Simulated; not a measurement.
The following input was run with an electronic-structure code.

```yaml
crystal:
  lattice:
    - [2.512075, -1.533597, 0.0]
    - [2.512075, 1.533597, 0.0]
    - [-1.552908, 0.0, 4.803229]
  atoms:
    - { symbol: V, position: [0.0, 0.0, 0.0], spin: 0.9 }
    - { symbol: O, position: [0.738329, 0.738329, 0.20108] }
    - { symbol: O, position: [0.261671, 0.261671, 0.79892] }
basis:
  ecutwfc: 420
kpoints:
  mp_grid: { grid: [8, 8, 4] }
hamiltonian:
  xc: pbe
  dispersion: d3bj
scf:
  occupations: { method: gaussian, width: 0.1 }
output:
  forces: true
  stress: true
  eigenvalues: true
  populations: true
magnetization:
  spin_polarized: true
relax:
  adjacent_minimum: "off"
  f_tol: 0.05
  max_steps: 80
  cell: { stress_tol: 0.5 }
```

Run as
```bash
dft run input.yaml --threads 1 --pin off --max-ram 2560MiB --backend cpu --events-out ev --progress --plain --runs-dir out
```

Method: DFT PBE+D3(BJ), scalar-relativistic, plane waves, PAW.

Part of what the program printed, abridged:

```
Pseudopotentials: kind: paw
Pseudopotential: V, paw, valence charge 13, recommended cutoff 420 eV (normal)
Pseudopotential: O, paw, valence charge 6, recommended cutoff 420 eV (normal)
Functional definition: PBE
Crystal: 3 atoms, lattice volume = 37.009 Å³
Basis set: ecut = 420 eV, 715 PW (Γ), exchange–correlation on 40×40×72 points (8 copies of the dense FFT grid, shifted against one another)
Bands: 17, of which v1, the nominal top of the filled ones, is band 13 counted from 1 (12 counted from 0)
Symmetry: 4 space group operations
Space group: C2/m (ITA 12), of the structure as read, at distance tolerance 3.3e-5 Å
Magnetic group: BNS 12.58 (UNI 65), of the structure as read, at distance tolerance 3.3e-5 Å
k-points: 78 of 256
Initial density: superposition of atomic densities (chi_scale 0.1, normalization cell, long waves kept (reshape's long-wave potential 0.08 eV rms))
Starting moments: Σ|m| = 0.9 μB on 1 of 3 sites
Initial wavefunctions: pseudopotential atomic-orbital guess
Functional: x = pbe(κ = 0.804, μ = 0.21951497), c = pbe(β = 0.06672455)
SCF iter   1: F=—  HF=-4049.759668 eV  |F-HF|=—  |Δ(HF+E_count)|=         —  Δρ=3.34e-2 (↑3.34e-2 ↓2.63e-2) dr2=1.28e0  dr2_m=9.64e-2  M=0.977 μB ∫|m|=1.021 μB  β_m=0.30  ethr=3.10e-3  ⟨swp⟩=5.7  Hψ=11652  notcnv=0
Mixer restart at iter 1: flushing history
SCF iter   2: F=—  HF=-4049.582306 eV  |F-HF|=—  |Δ(HF+E_count)|=   1.77e-1  Δρ=2.79e-2 (↑2.79e-2 ↓2.02e-2) dr2=1.00e0  dr2_m=6.18e-2  M=0.989 μB ∫|m|=1.054 μB  β_m=0.47  ethr=3.10e-3  ⟨swp⟩=1.0  Hψ=3900  notcnv=0
SCF iter   3: F=—  HF=-4049.513737 eV  |F-HF|=—  |Δ(HF+E_count)|=   6.86e-2  Δρ=2.40e-2 (↑2.38e-2 ↓2.40e-2) dr2=8.34e-1  dr2_m=2.96e-3  M=1.000 μB ∫|m|=1.102 μB  β_m=0.46  ethr=3.10e-3  ⟨swp⟩=2.9  Hψ=5056  notcnv=0  defer=54
SCF iter   4: F=—  HF=-4049.358325 eV  |F-HF|=—  |Δ(HF+E_count)|=   1.55e-1  Δρ=4.98e-3 (↑4.98e-3 ↓3.66e-3) dr2=1.39e-2  dr2_m=1.16e-3  M=1.000 μB ∫|m|=1.159 μB  β_m=0.60  ethr=3.10e-3  ⟨swp⟩=2.0  Hψ=4517  notcnv=0  defer=75
SCF iter   5: F=—  HF=-4049.376967 eV  |F-HF|=—  |Δ(HF+E_count)|=         —  Δρ=1.73e-3 (↑1.73e-3 ↓1.64e-3) dr2=1.27e-3  dr2_m=5.86e-4  M=1.000 μB ∫|m|=1.174 μB  β_m=0.60  ethr=5.55e-5  ⟨swp⟩=2.0  Hψ=5442  notcnv=0  defer=75
Mixer restart at iter 5: flushing history
SCF iter   6: F=—  HF=-4049.377949 eV  |F-HF|=—  |Δ(HF+E_count)|=   9.82e-4  Δρ=1.25e-3 (↑1.25e-3 ↓6.00e-4) dr2=2.08e-4  dr2_m=2.00e-4  M=1.000 μB ∫|m|=1.180 μB  β_m=0.77  ethr=5.07e-6  ⟨swp⟩=2.0  Hψ=3803  notcnv=0  defer=75
SCF iter   7: F=—  HF=-4049.378357 eV  |F-HF|=—  |Δ(HF+E_count)|=   4.08e-4  Δρ=9.32e-4 (↑7.33e-4 ↓9.32e-4) dr2=9.15e-4  dr2_m=1.18e-5  M=1.000 μB ∫|m|=1.183 μB  β_m=0.62  ethr=8.31e-7  ⟨swp⟩=2.2  Hψ=4653  notcnv=0  defer=75
SCF iter   8: F=—  HF=-4049.378292 eV  |F-HF|=—  |Δ(HF+E_count)|=   6.55e-5  Δρ=4.31e-4 (↑4.31e-4 ↓1.83e-4) dr2=1.44e-4  dr2_m=7.68e-6  M=1.000 μB ∫|m|=1.186 μB  β_m=0.51  ethr=8.31e-7  ⟨swp⟩=2.0  Hψ=4633  notcnv=0  defer=75
SCF iter   9: F=—  HF=-4049.378274 eV  |F-HF|=—  |Δ(HF+E_count)|=   1.72e-5  Δρ=1.29e-4 (↑1.29e-4 ↓4.81e-5) dr2=5.86e-6  dr2_m=1.79e-6  M=1.000 μB ∫|m|=1.186 μB  β_m=0.74  ethr=5.77e-7  ⟨swp⟩=2.0  Hψ=3321  notcnv=0  defer=75
SCF iter  10: F=—  HF=-4049.378247 eV  |F-HF|=—  |Δ(HF+E_count)|=   2.73e-5  Δρ=2.78e-5 (↑2.78e-5 ↓2.05e-5) dr2=5.16e-7  dr2_m=3.78e-8  M=1.000 μB ∫|m|=1.186 μB  β_m=0.69  ethr=2.34e-8  ⟨swp⟩=2.1  Hψ=4066  notcnv=0  defer=75
SCF iter  11: F=—  HF=-4049.378247 eV  |F-HF|=—  |Δ(HF+E_count)|=   6.29e-8  Δρ=5.06e-6 (↑4.40e-6 ↓5.06e-6) dr2=1.09e-8  dr2_m=4.14e-9  M=1.000 μB ∫|m|=1.186 μB  β_m=0.79  ethr=2.06e-9  ⟨swp⟩=2.0  Hψ=4389  notcnv=0  defer=75
SCF iter  12: F=-4049.378247 eV  HF=-4049.378247 eV  |F-HF|=5.10e-10  |Δ(HF+E_count)|=   4.63e-9  Δρ=3.02e-6 (↑3.02e-6 ↓9.71e-7) dr2=1.91e-9  dr2_m=9.41e-10  M=1.000 μB ∫|m|=1.186 μB  ethr=4.38e-11  ⟨swp⟩=4.4  Hψ=10393  notcnv=0
SCF 1 converged in 12 iterations: F = -4049.378247 eV  dr2 = 1.91e-9
relax step   1: F+E_penalty+E_count = -4049.37824715 eV  Δ(F+E_penalty+E_count) = +0.000e0 eV  max|allowed force component| = 4.646e-1 eV/Å  Δτ_max = 0.0000 Å  P = -9.899 GPa  Ω = 37.009 Å³  (12 SCF iters, dr2 threshold 1.00e-7 eV, accepted)
Crystal: 3 atoms, lattice volume = 34.139 Å³
Basis set: ecut = 420 eV, 657 PW (Γ), exchange–correlation on 40×40×72 points (8 copies of the dense FFT grid, shifted against one another)
Initial density: handed on by an earlier stage of this run
Starting moments: Σ|m| = 0.9 μB on 1 of 3 sites; this step starts from the density that it was given
Initial wavefunctions: those handed on with the density
SCF iter   1: F=—  HF=-4049.475437 eV  |F-HF|=—  |Δ(HF+E_count)|=         —  Δρ=6.65e-3 (↑6.65e-3 ↓3.15e-3) dr2=2.11e-2  dr2_m=2.74e-3  M=1.000 μB ∫|m|=1.133 μB  β_m=0.30  ethr=7.94e-5  ⟨swp⟩=1.2  Hψ=14707  notcnv=0
SCF iter   2: F=—  HF=-4049.470629 eV  |F-HF|=—  |Δ(HF+E_count)|=   4.81e-3  Δρ=3.95e-3 (↑3.95e-3 ↓2.50e-3) dr2=5.84e-3  dr2_m=1.47e-3  M=1.000 μB ∫|m|=1.137 μB  β_m=0.39  ethr=7.94e-5  ⟨swp⟩=2.0  Hψ=3613  notcnv=0
SCF iter   3: F=—  HF=-4049.474846 eV  |F-HF|=—  |Δ(HF+E_count)|=   4.22e-3  Δρ=3.07e-3 (↑3.07e-3 ↓1.16e-3) dr2=1.28e-3  dr2_m=9.17e-4  M=1.000 μB ∫|m|=1.134 μB  β_m=0.53  ethr=2.34e-5  ⟨swp⟩=2.1  Hψ=3596  notcnv=0
SCF iter   4: F=—  HF=-4049.476811 eV  |F-HF|=—  |Δ(HF+E_count)|=   1.96e-3  Δρ=1.12e-3 (↑1.12e-3 ↓6.93e-4) dr2=4.10e-4  dr2_m=1.45e-4  M=1.000 μB ∫|m|=1.134 μB  β_m=0.61  ethr=5.11e-6  ⟨swp⟩=2.3  Hψ=4402  notcnv=0
SCF iter   5: F=—  HF=-4049.477245 eV  |F-HF|=—  |Δ(HF+E_count)|=   4.34e-4  Δρ=4.39e-4 (↑4.39e-4 ↓1.99e-4) dr2=3.50e-5  dr2_m=2.03e-5  M=1.000 μB ∫|m|=1.133 μB  β_m=0.80  ethr=1.64e-6  ⟨swp⟩=2.0  Hψ=4514  notcnv=0
SCF iter   6: F=—  HF=-4049.477292 eV  |F-HF|=—  |Δ(HF+E_count)|=   4.70e-5  Δρ=1.66e-4 (↑1.66e-4 ↓1.06e-4) dr2=1.26e-5  dr2_m=2.13e-6  M=1.000 μB ∫|m|=1.133 μB  β_m=0.82  ethr=1.40e-7  ⟨swp⟩=2.0  Hψ=4733  notcnv=0
SCF iter   7: F=—  HF=-4049.477297 eV  |F-HF|=—  |Δ(HF+E_count)|=   4.87e-6  Δρ=4.42e-5 (↑4.42e-5 ↓4.31e-5) dr2=2.22e-6  dr2_m=8.63e-8  M=1.000 μB ∫|m|=1.133 μB  β_m=0.85  ethr=5.02e-8  ⟨swp⟩=2.5  Hψ=4616  notcnv=0
SCF iter   8: F=—  HF=-4049.477297 eV  |F-HF|=—  |Δ(HF+E_count)|=   4.47e-7  Δρ=1.13e-5 (↑1.13e-5 ↓5.55e-6) dr2=3.32e-8  dr2_m=1.28e-8  M=1.000 μB ∫|m|=1.133 μB  β_m=0.86  ethr=8.88e-9  ⟨swp⟩=2.4  Hψ=4674  notcnv=0
SCF iter   9: F=-4049.477297 eV  HF=-4049.477297 eV  |F-HF|=1.19e-8  |Δ(HF+E_count)|=   1.34e-8  Δρ=4.72e-6 (↑4.72e-6 ↓2.24e-6) dr2=1.44e-8  dr2_m=1.06e-9  M=1.000 μB ∫|m|=1.133 μB  ethr=1.33e-10  ⟨swp⟩=2.6  Hψ=10319  notcnv=0
SCF 2 converged in 9 iterations: F = -4049.477297 eV  dr2 = 1.44e-8
relax step   2: F+E_penalty+E_count = -4049.47729746 eV  Δ(F+E_penalty+E_count) = -9.905e-2 eV  max|allowed force component| = 3.183e-1 eV/Å  Δτ_max = 0.0545 Å  P = -3.816 GPa  Ω = 34.139 Å³  energy of the carried Pulay correction = +1.306e-2 eV  (9 SCF iters, dr2 threshold 3.00e-7 eV, accepted)
Crystal: 3 atoms, lattice volume = 31.676 Å³
Basis set: ecut = 420 eV, 625 PW (Γ), exchange–correlation on 40×40×72 points (8 copies of the dense FFT grid, shifted against one another)
SCF iter   1: F=—  HF=-4049.527871 eV  |F-HF|=—  |Δ(HF+E_count)|=         —  Δρ=1.00e-2 (↑1.00e-2 ↓4.29e-3) dr2=2.86e-2  dr2_m=7.18e-3  M=1.000 μB ∫|m|=1.089 μB  β_m=0.30  ethr=1.09e-4  ⟨swp⟩=1.1  Hψ=15044  notcnv=0
   ...
Basis set: ecut = 420 eV, 655 PW (Γ), exchange–correlation on 40×40×72 points (8 copies of the dense FFT grid, shifted against one another)
SCF iter   1: F=—  HF=-4049.537586 eV  |F-HF|=—  |Δ(HF+E_count)|=         —  Δρ=2.71e-3 (↑2.71e-3 ↓1.61e-3) dr2=2.00e-3  dr2_m=5.56e-4  M=1.000 μB ∫|m|=1.095 μB  β_m=0.65  ethr=8.07e-6  ⟨swp⟩=1.2  Hψ=14236  notcnv=0
SCF iter   2: F=—  HF=-4049.536993 eV  |F-HF|=—  |Δ(HF+E_count)|=   5.93e-4  Δρ=1.57e-3 (↑1.57e-3 ↓8.40e-4) dr2=8.56e-4  dr2_m=1.65e-4  M=1.000 μB ∫|m|=1.093 μB  β_m=0.49  ethr=7.98e-6  ⟨swp⟩=2.0  Hψ=3995  notcnv=0
SCF iter   3: F=—  HF=-4049.537141 eV  |F-HF|=—  |Δ(HF+E_count)|=   1.48e-4  Δρ=8.74e-4 (↑8.74e-4 ↓3.34e-4) dr2=6.12e-5  dr2_m=8.13e-5  M=1.000 μB ∫|m|=1.094 μB  β_m=0.56  ethr=3.43e-6  ⟨swp⟩=2.1  Hψ=4028  notcnv=0
SCF iter   4: F=—  HF=-4049.537217 eV  |F-HF|=—  |Δ(HF+E_count)|=   7.61e-5  Δρ=4.51e-4 (↑4.51e-4 ↓1.40e-4) dr2=1.65e-5  dr2_m=2.18e-5  M=1.000 μB ∫|m|=1.093 μB  β_m=0.68  ethr=2.45e-7  ⟨swp⟩=2.4  Hψ=4333  notcnv=0
SCF iter   5: F=—  HF=-4049.537262 eV  |F-HF|=—  |Δ(HF+E_count)|=   4.45e-5  Δρ=1.38e-4 (↑1.38e-4 ↓3.45e-5) dr2=1.72e-6  dr2_m=1.86e-6  M=1.000 μB ∫|m|=1.093 μB  β_m=0.71  ethr=6.59e-8  ⟨swp⟩=2.1  Hψ=4640  notcnv=0
SCF iter   6: F=—  HF=-4049.537267 eV  |F-HF|=—  |Δ(HF+E_count)|=   4.87e-6  Δρ=3.51e-5 (↑3.51e-5 ↓1.27e-5) dr2=1.51e-7  dr2_m=1.16e-7  M=1.000 μB ∫|m|=1.093 μB  β_m=0.79  ethr=6.88e-9  ⟨swp⟩=2.0  Hψ=4617  notcnv=0
SCF iter   7: F=—  HF=-4049.537267 eV  |F-HF|=—  |Δ(HF+E_count)|=   4.12e-7  Δρ=1.94e-5 (↑1.94e-5 ↓1.30e-5) dr2=3.71e-7  dr2_m=1.05e-8  M=1.000 μB ∫|m|=1.093 μB  β_m=0.82  ethr=6.04e-10  ⟨swp⟩=2.3  Hψ=4680  notcnv=0
SCF iter   8: F=-4049.537267 eV  HF=-4049.537267 eV  |F-HF|=4.67e-8  |Δ(HF+E_count)|=   4.05e-8  Δρ=6.53e-6 (↑6.53e-6 ↓5.18e-6) dr2=5.19e-8  dr2_m=9.18e-10  M=1.000 μB ∫|m|=1.093 μB  ethr=6.04e-10  ⟨swp⟩=2.7  Hψ=10313  notcnv=0
SCF 5 converged in 8 iterations: F = -4049.537267 eV  dr2 = 5.19e-8
relax step   5: F+E_penalty+E_count = -4049.53726684 eV  Δ(F+E_penalty+E_count) = -3.004e-3 eV  max|allowed force component| = 1.265e-2 eV/Å  Δτ_max = 0.0099 Å  P = +0.260 GPa  Ω = 32.776 Å³  energy of the carried Pulay correction = +1.965e-2 eV  (8 SCF iters, dr2 threshold 3.00e-7 eV, accepted)
Crystal: 3 atoms, lattice volume = 32.920 Å³
SCF iter   1: F=—  HF=-4049.536719 eV  |F-HF|=—  |Δ(HF+E_count)|=         —  Δρ=4.35e-4 (↑4.35e-4 ↓2.06e-4) dr2=8.64e-5  dr2_m=9.81e-6  M=1.000 μB ∫|m|=1.095 μB  β_m=0.65  ethr=4.23e-7  ⟨swp⟩=2.0  Hψ=14217  notcnv=0
SCF iter   2: F=—  HF=-4049.536707 eV  |F-HF|=—  |Δ(HF+E_count)|=   1.22e-5  Δρ=2.47e-4 (↑2.32e-4 ↓2.47e-4) dr2=4.74e-5  dr2_m=1.27e-6  M=1.000 μB ∫|m|=1.095 μB  β_m=0.40  ethr=3.46e-7  ⟨swp⟩=2.5  Hψ=4680  notcnv=0
SCF iter   3: F=—  HF=-4049.536718 eV  |F-HF|=—  |Δ(HF+E_count)|=   1.11e-5  Δρ=1.15e-4 (↑1.15e-4 ↓8.75e-5) dr2=3.13e-6  dr2_m=1.41e-6  M=1.000 μB ∫|m|=1.095 μB  β_m=0.58  ethr=1.89e-7  ⟨swp⟩=2.0  Hψ=3931  notcnv=0
SCF iter   4: F=—  HF=-4049.536735 eV  |F-HF|=—  |Δ(HF+E_count)|=   1.74e-5  Δρ=4.13e-5 (↑4.13e-5 ↓3.66e-5) dr2=1.20e-6  dr2_m=1.95e-7  M=1.000 μB ∫|m|=1.095 μB  β_m=0.66  ethr=1.25e-8  ⟨swp⟩=2.2  Hψ=4545  notcnv=0
SCF iter   5: F=—  HF=-4049.536739 eV  |F-HF|=—  |Δ(HF+E_count)|=   4.07e-6  Δρ=1.24e-5 (↑1.24e-5 ↓1.16e-5) dr2=1.19e-7  dr2_m=9.39e-9  M=1.000 μB ∫|m|=1.095 μB  β_m=0.81  ethr=4.78e-9  ⟨swp⟩=2.4  Hψ=4775  notcnv=0
SCF iter   6: F=-4049.536739 eV  HF=-4049.536740 eV  |F-HF|=2.28e-7  |Δ(HF+E_count)|=   3.52e-7  Δρ=1.30e-5 (↑1.30e-5 ↓1.16e-5) dr2=2.45e-7  dr2_m=3.59e-10  M=1.000 μB ∫|m|=1.095 μB  ethr=4.76e-10  ⟨swp⟩=2.2  Hψ=9922  notcnv=0
SCF 6 converged in 6 iterations: F = -4049.536739 eV  dr2 = 2.45e-7
relax step   6: F+E_penalty+E_count = -4049.53673947 eV  Δ(F+E_penalty+E_count) = +5.274e-4 eV  max|allowed force component| = 9.222e-3 eV/Å  Δτ_max = 0.0039 Å  P = -0.086 GPa  Ω = 32.920 Å³  energy of the carried Pulay correction = +1.894e-2 eV  (6 SCF iters, dr2 threshold 3.00e-7 eV, accepted)
Initial wavefunctions: pseudopotential atomic-orbital guess (no wavefunctions were taken with the density)
SCF iter   1: F=—  HF=-4049.527189 eV  |F-HF|=—  |Δ(HF+E_count)|=         —  Δρ=3.66e-4 (↑3.66e-4 ↓3.60e-4) dr2=3.87e-5  dr2_m=1.41e-7  M=1.000 μB ∫|m|=1.095 μB  β_m=0.65  ethr=3.19e-7  ⟨swp⟩=3.2  Hψ=18838  notcnv=0
SCF iter   2: F=—  HF=-4049.527208 eV  |F-HF|=—  |Δ(HF+E_count)|=   1.90e-5  Δρ=1.49e-4 (↑1.49e-4 ↓1.30e-4) dr2=9.66e-6  dr2_m=1.21e-7  M=1.000 μB ∫|m|=1.095 μB  β_m=0.48  ethr=1.55e-7  ⟨swp⟩=2.2  Hψ=3912  notcnv=0
SCF iter   3: F=—  HF=-4049.527219 eV  |F-HF|=—  |Δ(HF+E_count)|=   1.02e-5  Δρ=7.07e-5 (↑7.07e-5 ↓7.07e-5) dr2=9.26e-7  dr2_m=5.89e-9  M=1.000 μB ∫|m|=1.095 μB  β_m=0.54  ethr=3.86e-8  ⟨swp⟩=2.1  Hψ=4410  notcnv=0
SCF iter   4: F=—  HF=-4049.527223 eV  |F-HF|=—  |Δ(HF+E_count)|=   4.39e-6  Δρ=3.42e-5 (↑3.42e-5 ↓3.26e-5) dr2=5.46e-7  dr2_m=2.34e-9  M=1.000 μB ∫|m|=1.095 μB  β_m=0.54  ethr=3.71e-9  ⟨swp⟩=2.1  Hψ=3800  notcnv=0
SCF iter   5: F=—  HF=-4049.527225 eV  |F-HF|=—  |Δ(HF+E_count)|=   1.97e-6  Δρ=1.35e-5 (↑1.35e-5 ↓1.24e-5) dr2=2.14e-7  dr2_m=1.21e-9  M=1.000 μB ∫|m|=1.095 μB  β_m=0.77  ethr=2.18e-9  ⟨swp⟩=2.1  Hψ=4323  notcnv=0
SCF iter   6: F=—  HF=-4049.527226 eV  |F-HF|=—  |Δ(HF+E_count)|=   9.48e-7  Δρ=4.10e-6 (↑4.10e-6 ↓3.40e-6) dr2=1.78e-8  dr2_m=3.41e-10  M=1.000 μB ∫|m|=1.095 μB  β_m=0.78  ethr=8.58e-10  ⟨swp⟩=2.4  Hψ=4697  notcnv=0
SCF iter   7: F=—  HF=-4049.527226 eV  |F-HF|=—  |Δ(HF+E_count)|=   3.77e-8  Δρ=1.10e-6 (↑1.10e-6 ↓1.04e-6) dr2=1.42e-9  dr2_m=5.27e-11  M=1.000 μB ∫|m|=1.095 μB  β_m=0.85  ethr=7.11e-11  ⟨swp⟩=2.3  Hψ=4668  notcnv=0
SCF iter   8: F=-4049.527226 eV  HF=-4049.527226 eV  |F-HF|=7.73e-12  |Δ(HF+E_count)|=   2.35e-9  Δρ=2.17e-7 (↑2.17e-7 ↓7.43e-8) dr2=1.64e-11  dr2_m=4.02e-12  M=1.000 μB ∫|m|=1.095 μB  ethr=5.69e-12  ⟨swp⟩=3.1  Hψ=9976  notcnv=0
SCF 7 converged in 8 iterations: F = -4049.527226 eV  dr2 = 1.64e-11
Crystal: 3 atoms, lattice volume = 32.456 Å³
Basis set: ecut = 420 eV, 649 PW (Γ), exchange–correlation on 40×40×72 points (8 copies of the dense FFT grid, shifted against one another)
SCF iter   1: F=—  HF=-4049.530293 eV  |F-HF|=—  |Δ(HF+E_count)|=         —  Δρ=9.71e-4 (↑9.71e-4 ↓7.39e-4) dr2=5.59e-4  dr2_m=3.75e-5  M=1.000 μB ∫|m|=1.092 μB  β_m=0.65  ethr=1.75e-6  ⟨swp⟩=2.0  Hψ=16506  notcnv=0
SCF iter   2: F=—  HF=-4049.530319 eV  |F-HF|=—  |Δ(HF+E_count)|=   2.59e-5  Δρ=5.07e-4 (↑5.07e-4 ↓4.46e-4) dr2=1.39e-4  dr2_m=5.56e-6  M=1.000 μB ∫|m|=1.093 μB  β_m=0.45  ethr=1.75e-6  ⟨swp⟩=2.0  Hψ=3981  notcnv=0
SCF iter   3: F=—  HF=-4049.530353 eV  |F-HF|=—  |Δ(HF+E_count)|=   3.44e-5  Δρ=2.28e-4 (↑2.28e-4 ↓1.74e-4) dr2=1.47e-5  dr2_m=3.65e-6  M=1.000 μB ∫|m|=1.093 μB  β_m=0.54  ethr=5.57e-7  ⟨swp⟩=2.0  Hψ=3929  notcnv=0
SCF iter   4: F=—  HF=-4049.530384 eV  |F-HF|=—  |Δ(HF+E_count)|=   3.02e-5  Δρ=7.75e-5 (↑7.75e-5 ↓6.56e-5) dr2=4.42e-6  dr2_m=3.91e-7  M=1.000 μB ∫|m|=1.093 μB  β_m=0.53  ethr=5.89e-8  ⟨swp⟩=2.2  Hψ=3900  notcnv=0
SCF iter   5: F=—  HF=-4049.530392 eV  |F-HF|=—  |Δ(HF+E_count)|=   8.56e-6  Δρ=2.24e-5 (↑2.24e-5 ↓2.07e-5) dr2=4.74e-7  dr2_m=4.28e-8  M=1.000 μB ∫|m|=1.093 μB  β_m=0.77  ethr=1.77e-8  ⟨swp⟩=2.4  Hψ=4358  notcnv=0
SCF iter   6: F=—  HF=-4049.530394 eV  |F-HF|=—  |Δ(HF+E_count)|=   2.39e-6  Δρ=1.40e-5 (↑1.40e-5 ↓1.14e-5) dr2=2.32e-7  dr2_m=1.99e-9  M=1.000 μB ∫|m|=1.093 μB  β_m=0.77  ethr=1.89e-9  ⟨swp⟩=2.5  Hψ=4485  notcnv=0
SCF iter   7: F=-4049.530395 eV  HF=-4049.530395 eV  |F-HF|=2.74e-7  |Δ(HF+E_count)|=   3.51e-7  Δρ=1.49e-5 (↑1.49e-5 ↓1.29e-5) dr2=2.98e-7  dr2_m=8.94e-10  M=1.000 μB ∫|m|=1.093 μB  ethr=9.27e-10  ⟨swp⟩=2.9  Hψ=10141  notcnv=0
SCF 8 converged in 7 iterations: F = -4049.530395 eV  dr2 = 2.98e-7
relax step   8: F+E_penalty+E_count = -4049.53039455 eV  Δ(F+E_penalty+E_count) = -3.169e-3 eV  max|allowed force component| = 1.064e-2 eV/Å  Δτ_max = 0.0145 Å  P = -0.006 GPa  Ω = 32.456 Å³  energy of the carried Pulay correction = +2.240e-3 eV  (7 SCF iters, dr2 threshold 3.00e-7 eV, accepted)
SCF iter   1: F=—  HF=-4049.528317 eV  |F-HF|=—  |Δ(HF+E_count)|=         —  Δρ=7.22e-5 (↑7.16e-5 ↓7.22e-5) dr2=9.18e-7  dr2_m=2.96e-9  M=1.000 μB ∫|m|=1.093 μB  β_m=0.65  ethr=9.06e-8  ⟨swp⟩=4.1  Hψ=19685  notcnv=0
SCF iter   2: F=—  HF=-4049.528319 eV  |F-HF|=—  |Δ(HF+E_count)|=   2.11e-6  Δρ=2.39e-5 (↑2.36e-5 ↓2.39e-5) dr2=1.61e-7  dr2_m=6.31e-10  M=1.000 μB ∫|m|=1.093 μB  β_m=0.53  ethr=3.67e-9  ⟨swp⟩=2.0  Hψ=3969  notcnv=0
SCF iter   3: F=—  HF=-4049.528319 eV  |F-HF|=—  |Δ(HF+E_count)|=   1.92e-7  Δρ=1.05e-5 (↑1.05e-5 ↓1.04e-5) dr2=2.30e-8  dr2_m=1.50e-10  M=1.000 μB ∫|m|=1.093 μB  β_m=0.59  ethr=6.44e-10  ⟨swp⟩=2.0  Hψ=3710  notcnv=0
SCF iter   4: F=—  HF=-4049.528319 eV  |F-HF|=—  |Δ(HF+E_count)|=   8.44e-8  Δρ=2.01e-6 (↑2.01e-6 ↓1.70e-6) dr2=1.15e-9  dr2_m=5.66e-11  M=1.000 μB ∫|m|=1.093 μB  β_m=0.60  ethr=9.18e-11  ⟨swp⟩=2.0  Hψ=4622  notcnv=0
SCF iter   5: F=—  HF=-4049.528319 eV  |F-HF|=—  |Δ(HF+E_count)|=   4.99e-9  Δρ=1.16e-6 (↑1.16e-6 ↓1.07e-6) dr2=1.96e-9  dr2_m=6.06e-12  M=1.000 μB ∫|m|=1.093 μB  β_m=0.60  ethr=4.62e-12  ⟨swp⟩=2.6  Hψ=4849  notcnv=0
SCF iter   6: F=—  HF=-4049.528319 eV  |F-HF|=—  |Δ(HF+E_count)|=   4.86e-9  Δρ=2.88e-7 (↑2.28e-7 ↓2.88e-7) dr2=7.21e-11  dr2_m=2.72e-12  M=1.000 μB ∫|m|=1.093 μB  β_m=0.71  ethr=4.62e-12  ⟨swp⟩=2.5  Hψ=4693  notcnv=0
SCF iter   7: F=-4049.528319 eV  HF=-4049.528319 eV  |F-HF|=9.21e-10  |Δ(HF+E_count)|=  5.67e-10  Δρ=8.47e-7 (↑8.47e-7 ↓7.50e-7) dr2=9.95e-10  dr2_m=1.60e-12  M=1.000 μB ∫|m|=1.093 μB  ethr=1.00e-12  ⟨swp⟩=1.5  Hψ=8449  notcnv=0
SCF 9 converged in 7 iterations: F = -4049.528319 eV  dr2 = 9.95e-10
SCF converged after 7 iterations
Magnetization: 1.0000 μB (13.0000 up, 12.0000 down)
Absolute magnetization: 1.0940 μB (∫|ρ↑−ρ↓|, with the PAW one-centre terms)
Spin contamination: 0.0118 ħ² per cell (⟨S²⟩ above its minimum at these occupations)
Per-site moments (μB) at R_I (Å): [(0.78333803, 0.79762477), (-0.01280756, 0.79762477), (-0.01280756, 0.79762477)]
Free energy (F): -4049.528319 eV
Harris-Foulkes:  -4049.528319 eV  (|F-HF|=9.21e-10)
Internal energy: -4049.519442 eV  (E = F + TS)
E sigma→0 (E₀):  -4049.523881 eV
Entropy (-TS):   -0.008877 eV (-2.959 meV/atom)
Fermi energy:    9.353354 eV
--- Per-component energies (eV) ---
  E_band       = -264.385207
  E_kinetic    = 685.386298
  E_local      = -2252.434388  (includes V_loc(G=0)·N_el)
  E_nonlocal   = 46.247633
  E_hartree    = 937.013417
  E_xc         = -277.973431
  E_vxc        = -353.604548  (∫ρ·V_xc dr)
  E_paw        = -1425.737229  (= ΣΔE_a)
  E_vpaw       = -264.011342  (= ΣTr[D̂ρ^β])
  E_aug_tail   = 0.005202  (compensation charges beyond the density's cutoff)
  E_ewald      = -1761.391029
  E_disp       = -0.635916  (pairwise vdW)
  E_smearing   = -0.008877  (= −TS)
--- Forces (eV/Å), atoms counted from 1 ---
  atom   1  V      0.00000000     0.00000000     0.00000000
  atom   2  O     -0.00009761     0.00000000    -0.01063114
  atom   3  O      0.00009761     0.00000000     0.01063114
--- Stress (GPa, compression-positive) ---
       -0.066631       0.000000      -0.055667
        0.000000      -0.001885       0.000000
       -0.055667       0.000000      -0.198522
  P = ⅓ Tr σ = -0.0890 GPa (-0.890 kbar)
--- Band table (eV; the first three rows and the last of 156) ---
  k-point 0 ↑: bands = ["-56.7717", "-30.5090", "-30.4412", "-30.4407", "-10.7388", "-8.6771", "2.4665", "3.3522", "3.3522", "7.1037", "7.1107", "7.2976", "8.6440", "8.6468", "10.4213", "13.1609", "13.1688"]
  k-point 1 ↑: bands = ["-56.7717", "-30.5096", "-30.4412", "-30.4407", "-10.6533", "-8.8074", "2.8934", "3.3670", "3.3691", "6.5903", "7.0687", "7.0702", "8.6502", "8.6527", "10.4696", "13.1777", "13.1807"]
  k-point 2 ↑: bands = ["-56.7717", "-30.5102", "-30.4412", "-30.4407", "-10.5554", "-8.9490", "3.3817", "3.3860", "3.5023", "5.7508", "7.0295", "7.0338", "8.6557", "8.6577", "10.4846", "13.1924", "13.1943"]
  k-point 77 ↓: bands = ["-55.6750", "-30.0173", "-29.6301", "-29.1646", "-9.5864", "-8.8689", "2.5706", "4.2244", "4.4010", "4.7744", "6.0382", "6.2288", "10.1289", "10.6895", "11.0828", "13.2724", "13.6051"]
--- Relaxed structure (7 steps of the walk, 7 accepted, 2 SCFs on fresh bases) ---
  F+E_penalty+E_count = -4049.52831916 eV   max|allowed force component| = 1.063e-2 eV/Å   (the final SCF, on the basis selected at the relaxed cell)
  cell:  # Å, volume = 32.4556 Å³
    - [2.48589555, -1.43524784, -0.02286397]
    - [2.48589555, 1.43524784, -0.02286397]
    - [-1.58044166, 0.0, 4.56284027]
  atoms:
    - { symbol: V, position: [0.0, 0.0, 0.0] }
    - { symbol: O, position: [0.73828860, 0.73828860, 0.21919351] }
    - { symbol: O, position: [0.26171139, 0.26171139, 0.78080648] }
--- Löwdin populations: 3 sites ---
  site symbol q [e]    m [muB]
     0      V     11.6771     1.0250
     1      O      6.6109    -0.0164
     2      O      6.6109    -0.0164
  spilling = 0.004044 (of n_electrons = 25.000000)
```

The relaxation met its thresholds.

It took 2.6 min on 1 thread of Intel(R) Xeon(R) Processor @ 2.50GHz (Skylake/Cascade Lake), with other jobs on the host, peak memory 0.42 GiB.

The k mesh is coarse. The cell holds one magnetic atom, so it can only be ferromagnetic; an antiferromagnetic order may lie lower.